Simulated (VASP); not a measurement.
**ZrIn under changes of volume**

One of the cells (22.406 Å³/atom); the others are scaled copies at fixed shape and fractional positions:

```
In Zr
1.0
     3.16145    0.00000    0.00000
     0.00000    3.16145    0.00000
     0.00000    0.00000    4.48360
In Zr
1 1
Cartesian
  1.5807 1.5807 2.2418
  0.0000 0.0000 0.0000
```

The cell comes from a database or a generator and needn't be the stable form of this composition.

| Quantity | Value |
| --- | --- |
| Program | VASP 6.6.1 |
| Functional | PBE |
| Potentials or basis | VASP PAW PBE potentials, release 64 (In_d, Zr_sv) |
| Cutoff | 520 eV |
| k mesh | 9 × 9 × 6 |
| Occupations | fermi-dirac, width 0.05 eV |
| Spin | no spin polarisation |

| volume (Å³/atom) | energy over the lowest point (meV/atom) | pressure (GPa) |
| --- | --- | --- |
| 20.649 | 36.00 | 7.9 |
| 21.088 | 17.83 | 5.3 |
| 21.528 | 6.26 | 3.1 |
| 22.406 | 0.00 | -0.8 |
| 22.846 | 4.31 | -2.5 |
| 23.285 | ? | ? |

Question: What does the run at 23.285 Å³/atom give?

Answer: Energy over the lowest point 13.03 meV/atom; pressure -4.0 GPa.

Worked out: A Birch-Murnaghan fit of order 3 (a polynomial in V^(-2/3)) to the other rows has its minimum at 22.23 Å³/atom with B0 = V·E''(V) = 91 GPa and B' = 4.3 at fixed shape and positions, which overstates the stiffness. It gives 12.85 meV/atom at 23.285 Å³/atom, against the run's 13.03, and -dE/dV = -3.8 GPa, against -4.0.

Energies are extrapolated to zero smearing.

Run times: 6 timed runs behind this (PBE equation of state; inputs of 2 atoms) took 48 to 69 s of wall time each (median 57 s), on one MPI rank of Intel Xeon Platinum 8375C (Ice Lake). Launch command: `mpirun -np 1 vasp_std > vasp.out`. The hosts were shared with other jobs, which can slow a run.
